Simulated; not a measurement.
## Cu2Se: band overlap as volume per atom varies

All results are calculated. Band levels at named k points (names of the unstrained cell) at fixed atoms, from the valence top (v1 top filled band, c1 lowest empty), gap the least over mesh, points and any path between them, spin-unpolarised plane waves, DDH-PBE0 mixes 1/eps_inf of exact exchange.

Cell of the first row (space group F-43m, No. 216):
```
Cu2Se
1.0
      0.0000     2.7460     2.7460
      2.7460     0.0000     2.7460
      2.7460     2.7460     0.0000
Cu Se
2 1
Direct
  0.25000 0.25000 0.25000
  0.50000 0.50000 0.50000
  0.00000 0.00000 0.00000
```

Settings of every row: periodic directions 3; functional PBE; spin orbit no; potentials PAW; wave cutoff 420 eV; k mesh 8x8x8; smearing width 0.02 eV.

Point:
```csv
name,a (fraction of the reciprocal vector),b (fraction of the reciprocal vector),c (fraction of the reciprocal vector)
Gamma,0,0,0
X,-0.5,-0.5,0
U,-0.375,-0.375,0.25
K,-0.375,0,0.375
L,0,0,0.5
W,-0.5,-0.25,0.25
extra_v,0,0.1536,-0.1536
```

Limits: metal, bands numbered by count.

```csv
row,volume per atom (Å³),band overlap (eV)
1,13.804,?
2,14.955,0.181
3,15.754,0.166
4,16.66,0.15
5,18.102,0.129
```

Question: what band overlap should row 1 give?

Worked fit of band overlap. Take t = volume per atom − 16, in Å³. The shown rows have t = -1.045, -0.246, 0.66, 2.102. Their means are 0.36775 and 0.1565 eV; the sums about the means are S_tt = 5.466 and S_ty = -0.09003, whose ratio is the slope. Least squares give band overlap = 0.1626 − 0.01647 × t eV. The rows lie off it by 0.001, -0.001, -0.002, 0.001. The withheld row has t = -2.196, so the fit gives 0.1626 − 0.01647 × (-2.196) = 0.199 eV.

The calculation gave 0.207 eV. The fit lies 0.008 eV (3.9 % of the value, 10 % of the column's range) below it; its largest miss of a shown row is 0.002 eV. This row lies beyond the range of the fit.

Time and hardware: 5 timed runs behind this (PBE single point; inputs of 3 atoms) needed 1.6 to 2.9 s of wall time each (median 1.8 s), on 4 threads of Arm Neoverse N1 or Intel Xeon Platinum 8259CL (Skylake/Cascade Lake). Launch command of the longest: `dft run input.yaml --threads 4 --pin off --max-ram 3686MiB --backend cpu --events-out ev --progress --plain --runs-dir out`. The hosts were shared, and the program was a development build.
